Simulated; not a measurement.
A 6-atom cell of YSF (P4/nmm) from a materials database, relaxed with r2SCAN. Space group P4/nmm (No. 129), tetragonal; a = 3.777 Å, c = 6.820 Å in the conventional setting, 16.22 Å³ an atom. Y has 4 F at 2.44 Å and 5 S at 2.81–2.86 Å; S has 5 Y at 2.81–2.86 Å; F has 4 Y at 2.44 Å.

The axes x, y and z are those of this cell:
```
CELL_PARAMETERS angstrom
3.77712 0.00000 0.00000
0.00000 3.77712 0.00000
0.00000 0.00000 6.81967
ATOMIC_POSITIONS crystal
Y 0.00000 0.50000 0.22697
Y 0.50000 0.00000 0.77303
S 0.00000 0.50000 0.64567
S 0.50000 0.00000 0.35433
F 0.00000 0.00000 0.00000
F 0.50000 0.50000 0.00000
```

Unstrained: The PBE gap is direct at Γ: 1.345 eV. r2SCAN gives a direct gap of 1.770 eV at Γ. The HSE06 gap is direct at Γ: 2.282 eV. Meshes: PBE 8×8×4, r2SCAN 8×8×4, HSE06 4×4×2. Strains are changes of length per length. After each strain the atoms were relaxed again with r2SCAN within the symmetry that the strain leaves, so tilts or polar shifts that break it weren't tested; points keep the names that they have in the unstrained zone. No spin polarisation and no zero-point or thermal motion.

(1) Apply uniaxial +5.41 % along x, other directions held. How far does the gap move, against the unstrained cell?

(2) Estimate what epitaxial +0.41 % in the xy plane, free normal strain -0.33 % does to the gap.

(3) Apply uniaxial -3.34 % along y, other directions held. How far does the gap move, against the unstrained cell?

(4) Order the strained cells by their HSE06 gap, smallest first.
A. uniaxial -3.34 % along y, other directions held
B. uniaxial +5.41 % along x, other directions held
C. epitaxial +0.41 % in the xy plane

Results:

(1) PBE: the gap goes from 1.345 to 1.342 eV (-0.003 eV); with r2SCAN the top three valence levels at Γ, grouped 2+1 from the top over 199 meV, become 1+1+1 over 395 meV. r2SCAN: the gap goes from 1.770 to 1.758 eV (-0.012 eV). HSE06: the gap goes from 2.282 to 2.275 eV (-0.007 eV). The r2SCAN energy rises by 24.6 meV an atom.

(2) PBE: the gap goes from 1.345 to 1.369 eV (+0.024 eV). r2SCAN: the gap goes from 1.770 to 1.795 eV (+0.025 eV). HSE06: the gap goes from 2.282 to 2.308 eV (+0.026 eV). The r2SCAN energy rises by 0.3 meV an atom.

(3) PBE: the gap goes from 1.345 to 1.091 eV (-0.254 eV); with r2SCAN the top three valence levels at Γ, grouped 2+1 from the top over 199 meV, become 1+1+1 over 352 meV. r2SCAN: the gap goes from 1.770 to 1.508 eV (-0.262 eV). HSE06: the gap goes from 2.282 to 2.007 eV (-0.275 eV). The r2SCAN energy rises by 11.8 meV an atom.

(4) A (2.01 eV), B (2.28 eV), C (2.31 eV).

The meshes of the hybrids are coarse, so their gaps aren't converged to the digits shown.

The splittings at Γ are without spin-orbit coupling, which regroups them where it is of like size.

Wall time of the runs with 6 atoms in the input: PBE single point (4 runs), 1.9 to 3.9 s each; r2SCAN single point (4 runs), 5 to 8.9 s each; HSE06 single point (4 runs), 23 to 32 s each. They ran on 4 threads of Arm Neoverse V2. Launch command: `dft run input.yaml --threads 4 --pin off --max-ram 4608MiB --backend cpu --events-out ev --progress --plain --runs-dir out`. The times give a sense of scale, and aren't a controlled comparison. The hosts were shared, and the program was a development build.
